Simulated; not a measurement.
Response of Bi2Pd to small distortions

```
Bi Pd
1.0
    -1.68100    1.68100    6.49150
     1.68100   -1.68100    6.49150
     1.68100    1.68100   -6.49150
Bi Pd
2 1
Direct
  0.36300 0.36300 0.00000
  0.63700 0.63700 0.00000
  0.00000 0.00000 0.00000
```

Atom numbers follow the list: Bi1, Bi2, Pd3.

The conventional cell has a = 3.362 Å, b = 3.362 Å, c = 12.983 Å, α = 90.00°, β = 90.00°, γ = 90.00°. Bi (atom 1) has 4 Pd at 2.97 Å and 4 Bi at 3.36 Å as nearest neighbours. Around Pd (atom 3) lie 8 Bi at 2.97 Å and 4 Pd at 3.36 Å.

The cell is COD entry 9012857, as deposited and not checked against the literature; nothing was relaxed.

Spin polarisation is left out, and whether a magnetic state lies lower isn't shown here.

Spin–orbit coupling is left out, though it moves levels of the heavy atoms by tenths of an eV or more.

Method: DFT, PBEsol, PAW with the program's default frozen-core files, scalar-relativistic.

Sampling and basis: a Γ-centred 15×15×15 k mesh, Fermi–Dirac smearing of 0.08 eV, cutoff 420 eV, no spin polarisation; the PAW files were made with PBE, and the program remakes their frozen cores for this functional.

The unchanged cell is at -1.24 GPa.

In a metal, stresses and small energies carry noise from the k mesh.

x, y and z are the Cartesian axes of the cell as listed; fractional coordinates follow a strain, and an engineering shear is twice the off-diagonal strain component.

(1) With this change (equal xy, yz and zx engineering shear strains of -2 %), what becomes of the energy and stress and forces?

(2) With this change (equal xy, yz and zx engineering shear strains of -1 %), what becomes of the energy and stress and forces?

(3) With this change (equal xy, yz and zx engineering shear strains of +1 %), what becomes of the energy and stress and forces?

(4) With this change (equal xy, yz and zx engineering shear strains of +2 %), what becomes of the energy and stress and forces?

Answers

(1) Energy change +2.4 meV/atom; stress change (xx, yy, zz, yz, xz, xy) 0.09, 0.09, 0.11, 0.60, 0.60, 0.45 GPa, compression positive; change of the force on Bi1 (-0.042, -0.042, -0.007) eV/Å.

(2) Energy change +0.6 meV/atom; stress change (xx, yy, zz, yz, xz, xy) 0.02, 0.02, 0.03, 0.28, 0.28, 0.21 GPa, compression positive; change of the force on Bi1 (-0.019, -0.019, -0.002) eV/Å.

(3) Energy change +0.5 meV/atom; stress change (xx, yy, zz, yz, xz, xy) 0.02, 0.02, 0.03, -0.25, -0.25, -0.18 GPa, compression positive; change of the force on Bi1 (0.016, 0.016, -0.002) eV/Å.

(4) Energy change +2.0 meV/atom; stress change (xx, yy, zz, yz, xz, xy) 0.08, 0.08, 0.10, -0.47, -0.47, -0.33 GPa, compression positive; change of the force on Bi1 (0.029, 0.029, -0.006) eV/Å.

Cost: 5 timed runs behind this (inputs of 3 atoms) took 34 s to 3.2 min of wall time each (median 1.7 min), on one thread of Arm Neoverse V1 or Intel Xeon 6975P-C (Granite Rapids). Launch command: `dft run input.yaml --threads 1 --pin off --max-ram 4096MiB --backend cpu --events-out ev --progress --plain --runs-dir out`. The hosts were shared with other jobs. The program was a development build.
